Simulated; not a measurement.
# Band table of NbN

```yaml
crystal:
  lattice:
    - [2.96700, 0.00000, 0.00000]
    - [-1.48350, 2.56950, 0.00000]
    - [0.00000, 0.00000, 5.53800]
  atoms:
    - { symbol: Nb, position: [0.33333, 0.66667, 0.25000] }
    - { symbol: Nb, position: [0.66667, 0.33333, 0.75000] }
    - { symbol: N, position: [0.00000, 0.00000, 0.00000] }
    - { symbol: N, position: [0.00000, 0.00000, 0.50000] }
```

Atom numbers follow the list: Nb1, Nb2, N3, N4.

The geometry is COD entry 1539168, unchecked; take it as a test cell.

Theory: DFT, PBE, all-electron LAPW, scalar-relativistic.

Sampling and basis: a Γ-centred 13×13×6 k mesh, Fermi–Dirac smearing of 0.03 eV, basis error target 0.5 meV/atom, no spin polarisation.

Path points, in fractions of the reciprocal vectors: Γ (0.000, 0.000, 0.000), M (0.500, 0.000, 0.000), K (0.333, 0.333, 0.000), A (0.000, 0.000, 0.500), L (0.500, 0.000, 0.500), H (0.333, 0.333, 0.500). Levels in eV from the Fermi level; bands 29 to 44, counted from the lowest band of the run. The gap is zero.

```
# k(1/Å) point b29 b30 b31 b32 b33 b34 b35 b36 b37 b38 b39 b40 b41 b42 b43 b44
0.000 Γ -17.43 -14.91 -8.82 -5.21 -5.21 -4.11 -4.11 -2.90 -2.76 -1.06 -1.06 0.33 0.33 0.64 2.54 3.51
0.153 - -17.36 -14.95 -8.71 -5.41 -5.15 -4.24 -4.23 -2.94 -2.77 -1.44 -0.94 0.47 0.68 1.00 2.82 3.37
0.306 - -17.15 -15.06 -8.44 -5.88 -4.96 -4.64 -4.56 -3.22 -2.50 -2.01 -0.59 0.82 1.48 1.62 2.95 3.43
0.458 - -16.84 -15.22 -8.08 -6.40 -5.25 -4.96 -4.68 -3.37 -2.83 -1.75 -0.02 1.21 1.98 2.44 2.65 3.25
0.611 - -16.47 -15.41 -7.88 -6.74 -5.88 -5.37 -4.35 -3.46 -3.27 -1.09 0.73 1.52 1.77 2.62 2.84 3.38
0.764 - -16.11 -15.60 -8.04 -6.72 -6.43 -5.72 -4.03 -3.56 -3.53 -0.43 1.60 1.71 1.74 2.12 3.05 3.43
0.917 - -15.79 -15.76 -8.31 -6.85 -6.59 -5.98 -3.77 -3.75 -3.58 0.07 1.72 1.79 2.21 2.48 3.15 3.55
1.070 - -15.86 -15.58 -8.51 -7.10 -6.50 -6.15 -3.91 -3.61 -3.60 0.44 1.47 1.82 2.87 3.20 3.21 3.65
1.223 M -15.90 -15.51 -8.58 -7.19 -6.48 -6.20 -3.98 -3.62 -3.54 0.59 1.38 1.83 3.03 3.40 3.50 3.68
1.311 - -15.90 -15.50 -8.54 -7.18 -6.48 -6.23 -4.08 -3.69 -3.44 0.55 1.45 1.91 3.03 3.20 3.58 3.73
1.399 - -15.91 -15.47 -8.41 -7.15 -6.47 -6.31 -4.30 -3.86 -3.21 0.44 1.64 2.15 2.95 3.00 3.31 4.05
1.487 - -15.92 -15.43 -8.21 -7.10 -6.48 -6.43 -4.59 -4.11 -2.91 0.29 1.94 2.51 2.70 2.85 3.07 4.40
1.576 - -15.93 -15.38 -7.94 -7.03 -6.56 -6.48 -4.93 -4.38 -2.54 0.13 2.29 2.45 2.53 2.92 2.95 4.75
1.664 - -15.94 -15.33 -7.62 -6.96 -6.68 -6.50 -5.30 -4.64 -2.12 -0.05 2.23 2.23 2.65 2.81 3.34 5.09
1.752 - -15.96 -15.28 -7.26 -6.90 -6.78 -6.53 -5.68 -4.85 -1.65 -0.25 2.01 2.08 2.61 2.99 3.73 4.79
1.840 - -15.97 -15.25 -6.89 -6.87 -6.84 -6.56 -6.06 -4.99 -1.20 -0.50 1.91 2.04 2.37 3.24 4.05 4.49
1.929 K -15.97 -15.24 -6.86 -6.86 -6.70 -6.41 -6.41 -5.03 -0.81 -0.81 1.94 2.13 2.13 3.34 4.26 4.26
2.105 - -15.95 -15.30 -7.00 -6.89 -6.81 -6.75 -5.66 -4.88 -1.56 -0.34 1.41 2.56 2.59 3.05 4.07 4.44
2.281 - -15.87 -15.49 -7.34 -6.96 -6.85 -6.48 -4.98 -4.54 -2.30 -0.18 0.86 2.63 2.96 3.05 3.81 4.42
2.458 - -15.81 -15.72 -7.39 -7.15 -6.62 -6.08 -4.52 -4.16 -2.86 -0.50 0.87 2.33 2.68 2.93 3.39 4.24
2.634 - -16.23 -15.53 -7.44 -7.15 -6.19 -5.60 -4.38 -3.83 -3.09 -1.12 1.21 1.79 2.07 2.61 3.07 3.67
2.811 - -16.67 -15.31 -7.86 -6.67 -5.56 -5.09 -4.58 -3.56 -2.86 -1.75 0.44 1.59 2.12 2.29 2.75 3.21
2.987 - -17.06 -15.10 -8.32 -6.05 -4.89 -4.85 -4.62 -3.31 -2.31 -2.28 -0.40 1.00 1.73 1.80 2.77 3.45
3.164 - -17.34 -14.96 -8.68 -5.47 -5.13 -4.29 -4.25 -2.99 -2.73 -1.53 -0.90 0.52 0.78 1.10 2.91 3.33
3.340 Γ -17.43 -14.91 -8.82 -5.21 -5.21 -4.11 -4.11 -2.90 -2.76 -1.06 -1.06 0.33 0.33 0.64 2.54 3.51
3.411 - -17.41 -14.95 -8.77 -5.21 -5.21 -4.13 -4.13 -3.30 -2.38 -1.02 -1.02 0.36 0.36 0.63 2.57 3.48
3.482 - -17.35 -15.04 -8.65 -5.20 -5.20 -4.20 -4.20 -3.78 -1.96 -0.89 -0.89 0.42 0.42 0.61 2.66 3.39
3.553 - -17.25 -15.19 -8.45 -5.18 -5.18 -4.30 -4.30 -4.27 -1.56 -0.69 -0.69 0.52 0.52 0.58 2.80 3.24
3.624 - -17.12 -15.37 -8.18 -5.15 -5.15 -4.76 -4.42 -4.42 -1.19 -0.43 -0.43 0.52 0.65 0.65 2.99 3.06
3.695 - -16.95 -15.59 -7.86 -5.25 -5.10 -5.10 -4.55 -4.55 -0.86 -0.15 -0.15 0.44 0.77 0.77 2.89 2.89
3.766 - -16.76 -15.83 -7.49 -5.73 -5.05 -5.05 -4.67 -4.67 -0.55 0.15 0.15 0.32 0.84 0.84 2.77 2.77
3.837 - -16.54 -16.07 -7.09 -6.21 -4.97 -4.97 -4.79 -4.79 -0.28 0.16 0.43 0.43 0.81 0.81 2.77 2.77
3.908 A -16.31 -16.31 -6.66 -6.66 -4.89 -4.89 -4.89 -4.89 -0.04 -0.04 0.66 0.66 0.66 0.66 2.89 2.89
4.060 - -16.28 -16.28 -6.63 -6.63 -5.00 -5.00 -4.87 -4.87 -0.35 -0.35 0.62 0.62 0.84 0.84 2.90 2.90
4.213 - -16.20 -16.20 -6.54 -6.54 -5.32 -5.32 -4.85 -4.85 -0.89 -0.89 0.59 0.59 1.09 1.09 3.01 3.01
4.366 - -16.09 -16.09 -6.45 -6.45 -5.74 -5.74 -4.85 -4.85 -1.35 -1.35 0.70 0.70 1.36 1.36 3.22 3.22
4.519 - -15.98 -15.98 -6.43 -6.43 -6.16 -6.16 -4.88 -4.88 -1.61 -1.61 1.02 1.02 1.70 1.70 3.44 3.44
4.672 - -15.88 -15.88 -6.61 -6.61 -6.40 -6.40 -4.95 -4.95 -1.65 -1.65 1.53 1.53 2.17 2.17 3.60 3.60
4.825 - -15.81 -15.81 -6.89 -6.89 -6.52 -6.52 -5.02 -5.02 -1.54 -1.54 2.13 2.13 2.71 2.71 3.65 3.65
4.977 - -15.77 -15.77 -7.07 -7.07 -6.62 -6.62 -5.08 -5.08 -1.39 -1.39 2.66 2.66 3.18 3.18 3.62 3.62
5.130 L -15.76 -15.76 -7.13 -7.13 -6.66 -6.66 -5.10 -5.10 -1.32 -1.32 2.89 2.89 3.38 3.38 3.61 3.61
5.219 - -15.75 -15.75 -7.17 -7.17 -6.63 -6.63 -5.10 -5.10 -1.31 -1.31 2.80 2.80 3.46 3.46 3.63 3.63
5.307 - -15.73 -15.73 -7.27 -7.27 -6.56 -6.56 -5.08 -5.08 -1.27 -1.27 2.62 2.62 3.52 3.52 3.79 3.79
5.395 - -15.71 -15.71 -7.40 -7.40 -6.45 -6.45 -5.06 -5.06 -1.20 -1.20 2.44 2.44 3.51 3.51 4.00 4.00
5.483 - -15.67 -15.67 -7.56 -7.56 -6.33 -6.33 -5.03 -5.03 -1.10 -1.10 2.26 2.26 3.49 3.49 4.04 4.04
5.571 - -15.64 -15.64 -7.71 -7.71 -6.22 -6.22 -5.01 -5.01 -0.97 -0.97 2.07 2.07 3.48 3.48 3.88 3.88
5.660 - -15.61 -15.61 -7.82 -7.82 -6.14 -6.14 -4.98 -4.98 -0.83 -0.83 1.90 1.90 3.47 3.47 3.70 3.70
5.748 - -15.59 -15.59 -7.90 -7.90 -6.10 -6.10 -4.96 -4.96 -0.70 -0.70 1.77 1.77 3.47 3.47 3.58 3.58
5.836 H -15.59 -15.59 -7.93 -7.93 -6.09 -6.09 -4.95 -4.95 -0.65 -0.65 1.72 1.72 3.45 3.45 3.55 3.55
6.013 - -15.61 -15.61 -7.82 -7.82 -6.11 -6.11 -4.99 -4.99 -0.88 -0.88 1.87 1.87 3.53 3.53 3.65 3.65
6.189 - -15.68 -15.68 -7.52 -7.52 -6.14 -6.14 -5.04 -5.04 -1.34 -1.34 2.02 2.02 3.46 3.46 4.01 4.01
6.366 - -15.78 -15.78 -7.07 -7.07 -6.19 -6.19 -5.02 -5.02 -1.74 -1.74 1.96 1.96 3.01 3.01 3.46 3.46
6.542 - -15.90 -15.90 -6.54 -6.54 -6.27 -6.27 -4.93 -4.93 -1.86 -1.86 1.74 1.74 1.95 1.95 3.28 3.28
6.719 - -16.03 -16.03 -6.38 -6.38 -5.97 -5.97 -4.86 -4.86 -1.61 -1.61 1.06 1.06 1.49 1.49 3.14 3.14
6.895 - -16.17 -16.17 -6.51 -6.51 -5.44 -5.44 -4.85 -4.85 -1.07 -1.07 0.65 0.65 1.18 1.18 3.00 3.00
7.071 - -16.27 -16.27 -6.62 -6.62 -5.04 -5.04 -4.87 -4.87 -0.43 -0.43 0.62 0.62 0.88 0.88 2.90 2.90
7.248 A -16.31 -16.31 -6.66 -6.66 -4.89 -4.89 -4.89 -4.89 -0.04 -0.04 0.66 0.66 0.66 0.66 2.89 2.89
```

Cost: the run behind this (4 atoms in its input) took 1.8 min (wall time) on one thread (processor not recorded). The program was a development build.
